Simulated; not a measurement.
Input file:

```yaml
crystal:
  lattice:
    - [10.9050591093, 0.0, 0.0]
    - [-5.4525295546, 9.4440582184, 0.0]
    - [0.0, 0.0, 21.8938087666]
  atoms:
    - { symbol: S, position: [0.2222222222, 0.1111111111, 0.3654001039] }
    - { symbol: S, position: [0.2222222222, 0.4444444444, 0.3654001039] }
    - { symbol: S, position: [0.2222222222, 0.7777777778, 0.3654001039] }
    - { symbol: S, position: [0.5555555556, 0.1111111111, 0.3654001039] }
    - { symbol: S, position: [0.5555555556, 0.4444444444, 0.3654001039] }
    - { symbol: S, position: [0.5555555556, 0.7777777778, 0.3654001039] }
    - { symbol: S, position: [0.8888888889, 0.1111111111, 0.3654001039] }
    - { symbol: S, position: [0.8888888889, 0.4444444444, 0.3654001039] }
    - { symbol: S, position: [0.8888888889, 0.7777777778, 0.3654001039] }
    - { symbol: Zr, position: [0.0002050098, 8.035e-05, 0.4321029501] }
    - { symbol: Zr, position: [3.99051e-05, 0.3333799928, 0.4321960137] }
    - { symbol: Zr, position: [9.54232e-05, 0.6667145627, 0.4322233904] }
    - { symbol: Zr, position: [0.3333043202, 0.0001899871, 0.4324760875] }
    - { symbol: Zr, position: [0.3333261728, 0.3331255408, 0.4323254341] }
    - { symbol: Zr, position: [0.3332295039, 0.666683292, 0.4321832752] }
    - { symbol: Zr, position: [0.6665776475, 8.15803e-05, 0.4322129483] }
    - { symbol: Zr, position: [0.666318691, 0.3331424901, 0.4324080739] }
    - { symbol: Zr, position: [0.6666513815, 0.666552063, 0.4322157811] }
    - { symbol: S, position: [0.1111144642, 0.2221355915, 0.4990196709] }
    - { symbol: S, position: [0.1111389313, 0.5555437252, 0.4991841985] }
    - { symbol: S, position: [0.1110497577, 0.8889142252, 0.4990266979] }
    - { symbol: S, position: [0.4441126167, 0.2221049981, 0.4991533813] }
    - { symbol: S, position: [0.444412782, 0.5555118903, 0.4992020664] }
    - { symbol: S, position: [0.4444503311, 0.8888643144, 0.4991748251] }
    - { symbol: S, position: [0.7778029584, 0.2221666254, 0.4991969419] }
    - { symbol: S, position: [0.7777701431, 0.5556179024, 0.49919588] }
    - { symbol: S, position: [0.7780247451, 0.889011141, 0.4992356722] }
basis:
  ecutwfc: 420
kpoints:
  mp_grid: { grid: [2, 2, 1] }
hamiltonian:
  xc: pbe
  dispersion: d3bj
scf:
  occupations: { method: gaussian, width: 0.05 }
output:
  forces: true
  eigenvalues: true
  write_density: true
  volumetric_format: npy
efield:
  axis: 3
  dipole_correction: true
  ramp_width: 0.04
```

Command:
```bash
dft run input.yaml --threads 4 --pin off --max-ram 10240MiB --backend cpu --events-out ev --progress --plain --runs-dir out
```

These are results of DFT PBE+D3(BJ), scalar-relativistic, plane waves, PAW, not measurements.

Part of what the program printed, abridged (iterations and final results):

```
SCF iter   1: F=—  HF=-53940.271401 eV  |F-HF|=—  |Δ(HF+E_count)|=         —  Δρ=6.62e-4  dr2=1.63e-2  ethr=1.77e-3  p=-0.001 e·Å  D=-1.16e-4 V/Å  ΔV_dip=0.00 eV  dr2_dipole=3.47e-9  V_vac-E_F(+/−)=5.71/5.70 eV  ⟨swp⟩=7.8  Hψ=2374  notcnv=0  defer=6
efield: sawtooth ramp at fractional position 0.9123 (placed from the atoms, in the widest stretch of the axis that holds none; the zero of the levels goes with the place), width 0.0400; the density the first Hamiltonian is built on has a dipole p = -0.001 e·Å; the dipole correction subtracts the counter field D = -1.16e-4 V/Å, which shifts the + side's vacuum level by +0.00 eV against the − side's; the planar-averaged density in the ramp window peaks in size at 4.0e-6 e/Å³
SCF iter   2: F=—  HF=-53940.266653 eV  |F-HF|=—  |Δ(HF+E_count)|=   4.75e-3  Δρ=3.53e-4  dr2=3.74e-3  ethr=7.55e-6  p=-0.001 e·Å  D=-1.09e-4 V/Å  ΔV_dip=0.00 eV  dr2_dipole=1.94e-9  V_vac-E_F(+/−)=5.77/5.77 eV  ⟨swp⟩=2.0  Hψ=1055  notcnv=0  defer=30
SCF iter   3: F=—  HF=-53940.272803 eV  |F-HF|=—  |Δ(HF+E_count)|=   6.15e-3  Δρ=1.59e-4  dr2=2.08e-3  ethr=1.73e-6  p=-0.001 e·Å  D=-1.15e-4 V/Å  ΔV_dip=0.00 eV  dr2_dipole=2.28e-8  V_vac-E_F(+/−)=5.82/5.81 eV  ⟨swp⟩=2.0  Hψ=755  notcnv=0  defer=30
SCF iter   4: F=—  HF=-53940.273256 eV  |F-HF|=—  |Δ(HF+E_count)|=   4.53e-4  Δρ=4.73e-5  dr2=1.33e-4  ethr=9.62e-7  p=-0.001 e·Å  D=-1.05e-4 V/Å  ΔV_dip=0.00 eV  dr2_dipole=8.73e-9  V_vac-E_F(+/−)=5.83/5.83 eV  ⟨swp⟩=2.0  Hψ=683  notcnv=0  defer=30
SCF iter   5: F=—  HF=-53940.273213 eV  |F-HF|=—  |Δ(HF+E_count)|=   4.32e-5  Δρ=1.83e-5  dr2=9.08e-6  ethr=6.15e-8  p=-0.001 e·Å  D=-1.16e-4 V/Å  ΔV_dip=0.00 eV  dr2_dipole=3.29e-8  V_vac-E_F(+/−)=5.85/5.84 eV  ⟨swp⟩=2.0  Hψ=702  notcnv=0  defer=30
SCF iter   6: F=—  HF=-53940.274194 eV  |F-HF|=—  |Δ(HF+E_count)|=   9.81e-4  Δρ=4.51e-6  dr2=2.35e-6  ethr=4.20e-9  p=-0.001 e·Å  D=-8.55e-5 V/Å  ΔV_dip=0.00 eV  dr2_dipole=3.92e-7  V_vac-E_F(+/−)=5.85/5.85 eV  ⟨swp⟩=3.0  Hψ=762  notcnv=0  defer=30
SCF iter   7: F=—  HF=-53940.274193 eV  |F-HF|=—  |Δ(HF+E_count)|=   2.33e-7  Δρ=2.22e-6  dr2=3.28e-7  ethr=1.09e-9  p=-0.001 e·Å  D=-1.18e-4 V/Å  ΔV_dip=0.00 eV  dr2_dipole=5.51e-8  V_vac-E_F(+/−)=5.85/5.84 eV  ⟨swp⟩=2.0  Hψ=658  notcnv=0  defer=30
SCF iter   8: F=-53940.274193 eV  HF=-53940.274193 eV  |F-HF|=1.27e-8  |Δ(HF+E_count)|=   8.14e-8  Δρ=9.15e-7  dr2=5.33e-8  ethr=4.63e-11  p=-0.001 e·Å  D=-1.08e-4 V/Å  ΔV_dip=0.00 eV  dr2_dipole=4.10e-10  V_vac-E_F(+/−)=5.85/5.84 eV  ⟨swp⟩=12.5  Hψ=2417  notcnv=0
SCF 1 converged in 8 iterations: F = -53940.274193 eV  dr2 = 5.33e-8
SCF converged after 8 iterations
Free energy (F): -53940.274193 eV
Harris-Foulkes:  -53940.274193 eV  (|F-HF|=1.27e-8)
Internal energy: -53940.274193 eV  (E = F + TS)
E sigma→0 (E₀):  -53940.274193 eV
Fermi energy:    -2.222763 eV
Dipole field:    D = -0.000116 V/Å  (p = -0.001451 e·Å, saw-weighted, corrected)
Work function:   Φ+ = 5.8473 eV   Φ− = 5.8448 eV
Levels:          The Fermi level and band energies are counted from a zero that moves with the ramp; work functions are not
--- Per-component energies (eV) ---
  E_band       = -3581.776926
  E_kinetic    = 4923.413724
  E_local      = -107945.042875  (includes V_loc(G=0)·N_el)
  E_nonlocal   = 1211.069510
  E_hartree    = 51167.362424
  E_xc         = -3212.330233
  E_vxc        = -3303.053629  (∫ρ·V_xc dr)
  E_paw        = -37384.590656  (= ΣΔE_a)
  E_vpaw       = -802.883256  (= ΣTr[D̂ρ^β])
  E_aug_tail   = 0.000241  (compensation charges beyond the density's cutoff)
  E_efield     = 0.000000  (sawtooth field / dipole correction)
  E_vefield    = -0.000027  (∫n·V_field dr)
  E_ewald      = 37306.526362
  E_disp       = -6.682691  (pairwise vdW)
  E_smearing   =  0.000000  (= −TS)
--- Forces (eV/Å), atoms counted from 1 ---
  atom   1  S      0.01897596     0.00276871    -0.01328914
  atom   2  S      0.00696452    -0.00357503    -0.00174474
  atom   3  S     -0.00226082     0.01462205     0.00319277
  atom   4  S     -0.01422281     0.00485761     0.00964779
  atom   5  S      0.00414640    -0.01111485     0.00342543
  atom   6  S     -0.00010375     0.00050073    -0.00014335
  atom   7  S     -0.00495307     0.00174916    -0.00988830
  atom   8  S     -0.01585095    -0.00723711     0.01143852
  atom   9  S      0.00227103    -0.00668026    -0.01068300
  atom  10  Zr    -0.04650420    -0.01550907     0.02125452
  atom  11  Zr    -0.00963671     0.00385455     0.00823203
  atom  12  Zr    -0.00302986    -0.02322845     0.00303524
  atom  13  Zr     0.02124972    -0.04143035    -0.03168777
  atom  14  Zr    -0.03542783     0.04593594    -0.01129521
  atom  15  Zr     0.01532433    -0.00713446     0.01813266
  atom  16  Zr     0.02865993    -0.01623126     0.02619669
  atom  17  Zr     0.04757429     0.02831752    -0.01393397
  atom  18  Zr    -0.01237784     0.02495702     0.03430592
  atom  19  S     -0.00259870     0.00339507     0.01476578
  atom  20  S     -0.00353525     0.00066307    -0.01280031
  atom  21  S      0.00325764    -0.00175465     0.02390062
  atom  22  S      0.01654075     0.00661301     0.02980654
  atom  23  S     -0.00087867     0.00013847    -0.02386629
  atom  24  S     -0.00306711     0.00168842    -0.00750160
  atom  25  S     -0.00651707     0.00514562    -0.01322357
  atom  26  S      0.00450549    -0.00720866    -0.01390206
  atom  27  S     -0.00850613    -0.00410277    -0.04329288
--- Band table (eV) ---
  k-point 0: bands = ["-51.6113", "-51.5986", "-51.5967", "-51.5948", "-51.5939", "-51.5931", "-51.5917", "-51.5862", "-51.5850", "-29.7383", "-29.7368", "-29.7353", "-29.7347", "-29.7334", "-29.7327", "-29.7151", "-29.7150", "-29.7148", "-29.7146", "-29.6832", "-29.6375", "-29.6366", "-29.6348", "-29.6333", "-29.6325", "-29.6315", "-29.6108", "-29.6105", "-29.5681", "-29.5675", "-29.5666", "-29.5653", "-29.5644", "-29.5639", "-29.5192", "-29.5191", "-15.2319", "-14.4521", "-14.4481", "-14.4461", "-14.4442", "-14.4417", "-14.4387", "-14.0899", "-14.0830", "-14.0803", "-14.0793", "-14.0770", "-14.0756", "-14.0723", "-14.0372", "-14.0367", "-14.0339", "-14.0318", "-6.5747", "-6.4329", "-6.4310 ...
  k-point 1: bands = ["-51.6074", "-51.6049", "-51.5978", "-51.5970", "-51.5922", "-51.5897", "-51.5883", "-51.5881", "-51.5858", "-29.8043", "-29.7690", "-29.7679", "-29.7661", "-29.7650", "-29.6854", "-29.6852", "-29.6686", "-29.6664", "-29.6438", "-29.6436", "-29.6250", "-29.6239", "-29.6226", "-29.6213", "-29.6194", "-29.6162", "-29.6155", "-29.6144", "-29.6133", "-29.5926", "-29.5915", "-29.5814", "-29.5718", "-29.5717", "-29.5358", "-29.5339", "-14.9578", "-14.9521", "-14.5181", "-14.5178", "-14.3811", "-14.2572", "-14.2545", "-14.2497", "-14.2478", "-14.1546", "-14.1534", "-14.1127", "-14.1084", "-13.9751", "-13.9728", "-13.9685", "-13.9666", "-13.8268", "-7.0681", "-6.6102", "-6.6090 ...
  k-point 2: bands = ["-51.6074", "-51.6050", "-51.5975", "-51.5972", "-51.5924", "-51.5897", "-51.5881", "-51.5881", "-51.5859", "-29.8043", "-29.7689", "-29.7682", "-29.7659", "-29.7651", "-29.6854", "-29.6852", "-29.6685", "-29.6665", "-29.6438", "-29.6435", "-29.6248", "-29.6239", "-29.6224", "-29.6217", "-29.6198", "-29.6162", "-29.6155", "-29.6143", "-29.6131", "-29.5930", "-29.5911", "-29.5814", "-29.5720", "-29.5715", "-29.5356", "-29.5340", "-14.9579", "-14.9520", "-14.5181", "-14.5177", "-14.3811", "-14.2575", "-14.2545", "-14.2497", "-14.2476", "-14.1544", "-14.1536", "-14.1126", "-14.1084", "-13.9759", "-13.9727", "-13.9688", "-13.9657", "-13.8267", "-7.0681", "-6.6101", "-6.6091 ...
  k-point 3: bands = ["-51.6079", "-51.6038", "-51.5990", "-51.5970", "-51.5910", "-51.5903", "-51.5885", "-51.5879", "-51.5859", "-29.8043", "-29.7688", "-29.7675", "-29.7664", "-29.7655", "-29.6855", "-29.6851", "-29.6693", "-29.6656", "-29.6443", "-29.6435", "-29.6250", "-29.6235", "-29.6229", "-29.6213", "-29.6187", "-29.6166", "-29.6153", "-29.6145", "-29.6136", "-29.5932", "-29.5909", "-29.5815", "-29.5720", "-29.5716", "-29.5364", "-29.5332", "-14.9581", "-14.9517", "-14.5182", "-14.5177", "-14.3811", "-14.2576", "-14.2528", "-14.2513", "-14.2473", "-14.1545", "-14.1535", "-14.1135", "-14.1077", "-13.9754", "-13.9711", "-13.9702", "-13.9661", "-13.8268", "-7.0681", "-6.6102", "-6.6088 ...
```

Self-consistency was reached.

Time: 14 s on 4 threads of Intel(R) Xeon(R) 6975P-C (Granite Rapids), on a shared host, peak memory 6.1 GiB.